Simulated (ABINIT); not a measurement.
**Te2Pd (Merenskyite): single point with PBEsol**

The system is Te2Pd (Merenskyite).

```xyz
3
Lattice="4.0365 0.0000 0.0000 -2.0183 3.4957 0.0000 0.0000 0.0000 5.1262" Properties=species:S:1:pos:R:3 pbc="T T T"
Te    2.0183    1.1652    3.8446
Te    0.0000    2.3305    1.2815
Pd    0.0000    0.0000    0.0000
```

```yaml
Program: ABINIT 10.8.3 (patched build)
Task: single point
Functional: PBEsol
Potentials_or_basis: JTH PAW PBE v2.0
Cutoff: 626 eV
k_mesh: 10 × 10 × 6
Occupations: fermi-dirac, width 0.05 eV
Spin: no spin polarisation
Fine-grid_cutoff: 1224.51 eV
Exchange_and_correlation_inside_the_PAW_spheres: full angular mesh (pawxcdev 0, this build's default; the released program takes 1)
```

```
Pressure                                              : 3.4 GPa
Largest force                                         : 0.845 eV/Å
Band gap on the k mesh                                : none (metal or under the smearing width)
Valence electrons inside the program's atomic spheres : Te 3.09; Pd 17.06
```

Forces on the atoms (eV/Å):
```
Te   0.000  0.000 -0.845
Te   0.000  0.000  0.845
Pd   0.000  0.000  0.000
```

Stress tensor (GPa, compression positive):
```
3.76 0.00 0.00
0.00 3.76 0.00
0.00 0.00 2.78
```

Levels at points of the mesh, in eV from the Fermi level:
| k point | band 13 | band 14 | band 15 | band 16 | band 17 | band 18 |
| --- | --- | --- | --- | --- | --- | --- |
| (0.00, 0.00, 0.00) | -0.20 | -0.20 | 0.87 | 0.87 | 1.76 | 2.97 |
| (0.50, 0.00, 0.00) | -3.23 | -2.98 | -2.47 | 0.16 | 2.41 | 3.73 |
| (0.00, 0.00, 0.50) | -0.86 | -0.82 | -0.82 | 1.90 | 1.90 | 4.62 |
| (0.50, 0.00, 0.50) | -2.99 | -2.29 | -0.35 | 0.42 | 1.27 | 4.78 |

Run time: 3.9 min on 1 thread of Arm Neoverse V2 (shared host), peak memory 0.24 GiB.

Caveat: the PAW data sets were made with another functional, which shifts forces and pressure a little; the cell's inner coordinates are idealised or old, which leaves forces on the atoms. Spin-orbit coupling is left out, which matters for the levels of Te.
